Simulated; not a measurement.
VClO:

```
V Cl O
1.0
     3.30000    0.00000    0.00000
     0.00000    3.78000    0.00000
     0.00000    0.00000    7.91000
V Cl O
2 2 2
Direct
  0.50000 0.00000 0.88520
  0.00000 0.50000 0.11480
  0.00000 0.00000 0.67210
  0.50000 0.50000 0.32790
  0.00000 0.00000 0.04580
  0.50000 0.50000 0.95420
```

Alike in all runs: program unnamed; functional PBEsol; potentials or basis built-in PAW; cutoff 420 eV (not typed: the program's choice for these potentials); k mesh 8 × 7 × 4; occupations fermi-dirac, width 0.05 eV.

Starts and where they ended:

```csv
start,free energy over the lowest (meV/atom),net moment (μB),site or absolute moments (μB),gap
no spin polarisation,177.5,-,-,none (metal or under the smearing width)
"collinear spin, ferromagnetic start of up to 2 μB",0.0,4.00,V +1.50; Cl -0.01; O -0.02,none (metal or under the smearing width)
"collinear spin, ferromagnetic start of up to 3.5 μB",0.0,4.00,V +1.50; Cl -0.01; O -0.02,none (metal or under the smearing width)
"collinear spin, antiferromagnetic start of up to 2 μB",9.0,0.00,"V +1.45, -1.45; Cl -0.01, +0.01; O +0.04, -0.04",none (metal or under the smearing width)
"collinear spin, random start of up to 2.19 μB",0.0,4.00,V +1.50; Cl -0.01; O -0.02,none (metal or under the smearing width)
"collinear spin, ferrimagnetic start of up to 2 μB",9.0,0.00,"V +1.45, -1.45; Cl -0.01, +0.01; O +0.04, -0.04",none (metal or under the smearing width)
```

The spin-polarised runs without a constraint all converged, yet they end up to 9 meV/atom apart: a converged run can sit in a state that isn't the lowest. Allowing spin polarisation gains 177 meV/atom. A still lower state may exist.

Caveats: semilocal functionals often make such compounds metallic where correlation or magnetic order opens a gap, which also shifts bond lengths; the magnetic or orbital state may not be the lowest (some runs).

Timing: 6 timed runs behind this (PBEsol single point; inputs of 6 atoms) took 4.7 to 50 s of wall time each (median 23 s), on 2 threads of Arm Neoverse V2. Launch command: `dft run input.yaml --threads 2 --pin off --max-ram 5632MiB --backend cpu --events-out ev --progress --plain --runs-dir out`. The hosts were shared with other jobs. The program was a development build.
